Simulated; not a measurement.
**CuCl2 under changes of volume**

One of the cells (29.413 Å³/atom); the others are scaled copies at fixed shape and fractional positions:

```
Cu Cl
1.0
     4.52065    0.00000    0.00000
     0.00000    4.52065    0.00000
     0.00000    0.00000    4.31771
Cu Cl
1 2
Direct
  0.00000 0.00000 0.00000
  0.00000 0.50000 0.00000
  0.50000 0.00000 0.00000
```

Measurements of this composition are mostly on another form, of space group No. 12.

| Property | Result |
| --- | --- |
| Program | unnamed code |
| Functional | PBE |
| Potentials or basis | built-in PAW |
| Cutoff | 420 eV (not typed: the program's choice for these potentials) |
| k mesh | 6 × 6 × 6 |
| Occupations | fermi-dirac, width 0.05 eV |
| Spin | no spin polarisation |

```csv
volume (Å³/atom),energy over the lowest point (meV/atom),pressure (GPa)
27.648,?,?
28.236,7.72,1.9
28.824,2.40,1.1
29.413,0.00,0.3
30.001,0.20,-0.4
30.589,2.72,-0.9
31.177,7.29,-1.5
```

What does the run at 27.648 Å³/atom give?

Energy over the lowest point 16.33 meV/atom; pressure 2.9 GPa.

Worked out: A Birch-Murnaghan fit of order 3 (a polynomial in V^(-2/3)) to the other rows has its minimum at 29.65 Å³/atom with B0 = V·E''(V) = 34 GPa and B' = 4.9 at fixed shape and positions, which overstates the stiffness. It gives 16.32 meV/atom at 27.648 Å³/atom, against the run's 16.33, and -dE/dV = 2.8 GPa, against 2.9.

Energies are extrapolated to zero smearing.

Caveats: this functional lacks dispersion, which binds the layers, so the pressure and a relaxed spacing across them are unreliable; an odd number of electrons without spin polarisation forces a metal; a magnetic or distorted state may lie lower; the run has no spin polarisation.

Time and hardware: 7 timed runs behind this (PBE single point; inputs of 3 atoms) took 1.9 to 2.8 s of wall time each (median 2.1 s), on 2 threads of Arm Neoverse V2. Launch command: `dft run input.yaml --threads 2 --pin off --max-ram 5120MiB --backend cpu --events-out ev --progress --plain --runs-dir out`. The hosts were shared with other jobs. The program was a development build.
